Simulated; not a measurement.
NaFeO2:

```
CELL_PARAMETERS angstrom
1.50900 0.87122 5.33705
-1.50900 0.87122 5.33705
0.00000 -1.74245 5.33705
ATOMIC_POSITIONS crystal
Fe 0.50000 0.50000 0.50000
Na 0.00000 0.00000 0.00000
O 0.23486 0.23486 0.23486
O 0.76514 0.76514 0.76514
```

The cell is a database's computed one.

A run of the program on this cell left the log below. Logs are shortened: lines on timing, memory, paths and dates and some standing lists are left out, and cuts for length are marked.

```text
Warning: RAYON_NUM_THREADS=4 ignored (pool sized by the plan → 4); use --threads N
Fe: projections on atomic orbitals take those of the free atom 1s2 2s2 2p6 3s2 3p6 3d6 4s2, of charge +0.00 (hamiltonian.pseudopotentials.projection_atoms)
Na: projections on atomic orbitals take those of the free atom 1s2 2s2 2p6 3s1, of charge +0.00 (hamiltonian.pseudopotentials.projection_atoms)
O: projections on atomic orbitals take those of the free atom 1s2 2s2 2p4, of charge +0.00 (hamiltonian.pseudopotentials.projection_atoms)
LAPW: plane waves up to 10.072 Å⁻¹, error target 1.0e-3 eV per atom; small_component_spin mean_spin; O in spheres of 0.933 Å, 8 of its electrons in bands, Dirac shells []; Na in spheres of 1.123 Å, 9 of its electrons in bands, Dirac shells []; Fe in spheres of 1.123 Å, 16 of its electrons in bands, Dirac shells [] (how accurate: hamiltonian.pseudopotentials.lapw.basis_error, Limitations)
Engine: dft, x86_64-unknown-linux-gnu
Pseudopotentials: kind: all_electron
Pseudopotential: Fe, LAPW, valence charge 16, lapw/all_electron/scalar/gaussian/Fe, Koelling and Harmon's equation, gaussian nucleus
Pseudopotential: Na, LAPW, valence charge 9, lapw/all_electron/scalar/gaussian/Na, Koelling and Harmon's equation, gaussian nucleus
Pseudopotential: O, LAPW, valence charge 8, lapw/all_electron/scalar/gaussian/O, Koelling and Harmon's equation, gaussian nucleus
Functional definition: PBEsol
  exchange = pbesol_x
  correlation = pbesol_c
Crystal: 4 atoms, lattice volume = 42.099 Å³
Basis set: ecut = 386.4741659010956 eV, 707 PW (Γ), FFT grids on a1−a3, a2−a3, a3, exchange–correlation at level 2
Bands: 27, of which v1, the nominal top of the filled ones, is band 21 counted from 1 (20 counted from 0)
Symmetry: 12 space group operations
Space group: R-3m (ITA 166), of the structure as read, at distance tolerance 3.5e-5 Å
Magnetic group: BNS 166.97 (UNI 1327), of the structure as read, at distance tolerance 3.5e-5 Å
k-points: 116 of 1000
[... 34 lines left out ...]
Spin contamination: 0.0130 ħ² per cell (⟨S²⟩ above its minimum at these occupations)
Per-site moments (μB) at R_I (Å): [(3.916699830989266, 1.1232629961584146), (0.01150112578809992, 1.1232629961584146), (0.34547931480313254, 0.9330217769176253), (0.34547931480313254, 0.9330217769176253)]
Free energy (F): -43095.962158 eV
Harris-Foulkes:  -43095.962158 eV  (|F-HF|=2.72e-8)
Internal energy: -43095.944018 eV  (E = F + TS)
E sigma→0 (E₀):  -43095.953088 eV
Entropy (-TS):   -0.018140 eV (-4.535 meV/atom)
Fermi energy:    9.400317 eV
--- Per-component energies (eV) ---
  E_band       = -2497.975990
  E_kinetic    = 43561.175159
  E_xc         = -2323.290031
  E_electrostatic = -84333.829146  (all electrons and nuclei)
  E_smearing   = -0.018140  (= −TS)
  E_closure    = 0.000000  (closes the sum)
  E_atoms      = -43068.882182  (free atoms, spherical and without spin; not in F)
  Σ components = -43095.962158   (vs F -43095.962158, Δ=0.00e0)
  Basis errors (estimates in eV, not in F): energy 3.4e-4 per atom: plane waves 2.9e-4 (1.6e-4 summed), levels above the bands 1.7e-100, relativity 4.6e-8, radial functions 5.2e-5, core shells 9.3e-8; eigenvalues (radial functions only) 1.2e-5; not estimated: angular momenta, meshes, grids; target (lapw.basis_error) 1.0e-3; muffin-tin radii O 0.933 Å, Na 1.123 Å, Fe 1.123 Å
--- Forces (eV/Å), atoms counted from 1 ---
  atom   1  Fe     0.00000000     0.00000000    -0.00000000
  atom   2  Na     0.00000000     0.00000000     0.00000000
  atom   3  O      0.00000000     0.00000000    -0.09819782
  atom   4  O      0.00000000    -0.00000000     0.09819782
  max |Σ_I F_I| component: 1.16e-18 eV/Å
--- Stress (GPa, compression-positive) ---
       -1.148131      -0.000000      -0.000000
        0.000000      -1.148131      -0.000000
        0.000000      -0.000000       0.169136
  P = ⅓ Tr σ = -0.7090 GPa (-7.090 kbar)
--- Band table (eV; the first three rows and the last of 232) ---
  k-point 0 ↑: bands = ["-494.3779", "-494.3779", "-80.9371", "-47.0536", "-47.0536", "-47.0433", "-40.8923", "-13.0791", "-12.9112", "-12.9112", "-9.6856", "-8.2704", "2.6108", "3.5392", "3.5392", "5.4506", "5.4506", "6.6344", "7.0977", "7.2912", "7.2912", "9.4515", "9.4515", "12.3189", "16.0485", "18.3430", "24.7428"]
  k-point 1 ↑: bands = ["-494.3779", "-494.3779", "-80.9367", "-47.0579", "-47.0547", "-47.0427", "-40.8901", "-13.0679", "-12.9399", "-12.9161", "-9.5852", "-8.2767", "2.7532", "3.4815", "3.6035", "5.2834", "5.3510", "6.4405", "7.1067", "7.2155", "7.3208", "9.1537", "9.3988", "12.8326", "16.4851", "18.4271", "23.6998"]
  k-point 2 ↑: bands = ["-494.3779", "-494.3779", "-80.9357", "-47.0690", "-47.0574", "-47.0411", "-40.8842", "-13.0392", "-13.0110", "-12.9289", "-9.3178", "-8.2904", "3.0881", "3.4280", "3.7583", "4.6497", "5.1767", "6.1260", "6.9921", "7.2197", "7.2839", "8.5985", "9.3103", "14.0070", "17.3882", "18.6942", "22.0066"]
  k-point 115 ↓: bands = ["-494.0876", "-494.0876", "-76.3296", "-42.5689", "-42.5381", "-42.5381", "-40.8842", "-13.0755", "-12.9025", "-12.9025", "-8.8528", "-7.9325", "4.4287", "5.5460", "5.5460", "6.3869", "7.8385", "7.8385", "9.5015", "9.5015", "10.1871", "12.0773", "12.0773", "15.0174", "15.2676", "18.4929", "24.3222"]
--- Löwdin populations: 4 sites ---
  site symbol       q [e]    m [muB]
     0     Fe     24.4982     3.9150
     1     Na     10.2879     0.0131
     2      O      9.0061     0.4231
     3      O      9.0061     0.4231
  spilling = 0.003807 (of n_electrons = 53.000000)
```

**Question.** What input gives this log?

**Answer.** Single point with PBEsol, collinear spin, ferromagnetic start. The files as run (others can give the same):

input.yaml
```yaml
crystal:
  lattice:
    - [1.5090029946, 0.8712232851, 5.337054717]
    - [-1.5090029946, 0.8712232851, 5.337054717]
    - [0.0, -1.7424465703, 5.337054717]
  atoms:
    - { symbol: Fe, position: [0.5, 0.5, 0.5], spin: 3.0 }
    - { symbol: Na, position: [0.0, 0.0, 0.0] }
    - { symbol: O, position: [0.23486116, 0.23486116, 0.23486116] }
    - { symbol: O, position: [0.76513884, 0.76513884, 0.76513884] }
kpoints:
  mp_grid: { grid: [10, 10, 10] }
scf:
  occupations: { method: fermi_dirac, width: 0.05 }
hamiltonian:
  xc: pbesol
  pseudopotentials: { kind: all_electron, lapw: { basis_error: 0.001 } }
magnetization:
  spin_polarized: true
output:
  forces: true
  stress: true
  eigenvalues: true
  populations: true
```

Potentials or basis: all-electron LAPW, scalar-relativistic.
Run with:
```sh
$ dft run input.yaml --threads 4 --pin off --max-ram 12288MiB --backend cpu --events-out ev --progress --plain --runs-dir out
```

Caveat: a cell with one magnetic atom can't hold antiferromagnetic order, which such compounds often take; semilocal functionals often make such compounds metallic where correlation or magnetic order opens a gap, which also shifts bond lengths.

Run time: the PBEsol single point behind this (4 atoms in its input) took 1.7 min of wall time on 4 threads of AMD EPYC 7R43 (Zen 3), with a peak memory of 1.1 GiB. The host was shared, and the program was a development build.
